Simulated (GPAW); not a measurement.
The system is ZrSe2.

```xyz
3
Lattice="3.7980 0.0000 0.0000 -1.8990 3.2892 0.0000 0.0000 0.0000 6.1920" Properties=species:S:1:pos:R:3 pbc="T T T"
Zr    0.0000    0.0000    0.0000
Se    1.8990    1.0964    4.6440
Se    0.0000    2.1928    1.5480
```

```yaml
Program: GPAW 26.7.0
Task: relaxation of cell and atoms
Functional: RPBE
Potentials_or_basis: the program's PAW data sets (release 1.2.1) made for this functional
Cutoff: 600 eV
Basis: pw
k_mesh: 8 × 8 × 5
Occupations: fermi-dirac, width 0.05 eV
Spin: no spin polarisation
```

At the start: pressure 3.8 GPa; volume 25.78 Å³/atom.

Question: Where does the relaxation end?

Answer: Over 14 steps the energy falls by 50.5 meV/atom and the volume is 33.69 Å³/atom (+30.7 %); space group P-3m1 (No. 164, to 0.05 Å).

The path:
```csv
step,energy change (eV),largest force (eV/Å),pressure (GPa),volume (Å³)
1,0.0000,0.3409,3.79,77.35
2,-0.0175,0.1900,2.85,78.03
3,-0.0408,0.2008,0.45,80.06
4,-0.0431,0.2280,0.24,80.38
5,-0.0610,0.3319,-0.85,83.05
6,-0.0826,0.3211,-1.39,86.40
7,-0.1113,0.1264,-1.23,91.82
8,-0.1203,0.0675,-0.65,94.61
9,-0.1236,0.1208,-0.36,94.78
10,-0.1333,0.2143,0.49,94.42
11,-0.1394,0.1891,0.73,94.51
12,-0.1461,0.0824,0.58,96.07
13,-0.1496,0.0143,0.26,98.48
14,-0.1514,0.0027,0.04,101.07
```

Final structure:
```
Zr Se
1.0
     3.83488    0.00000    0.00000
    -1.91744    3.32111    0.00000
     0.00000    0.00000    7.93611
Zr Se
1 2
Cartesian
  0.0000 0.0000 0.0000
  1.9174 1.1070 6.3529
  0.0000 2.2141 1.5832
```

Caveat: the real-space grid changes only in steps as the cell moves; the volume moved by over 15 % at a fixed basis, so the end points are rough; this functional lacks dispersion, which binds the layers, so the pressure and a relaxed spacing across them are unreliable, and here the layers came unbound; the volume moved by +31 % from the deposited cell, more than functionals usually miss.

Cost: the RPBE cell relaxation behind this (3 atoms in its input) took 14 min of wall time on one thread of Arm Neoverse V1. The host was shared with other jobs, which can slow a run.
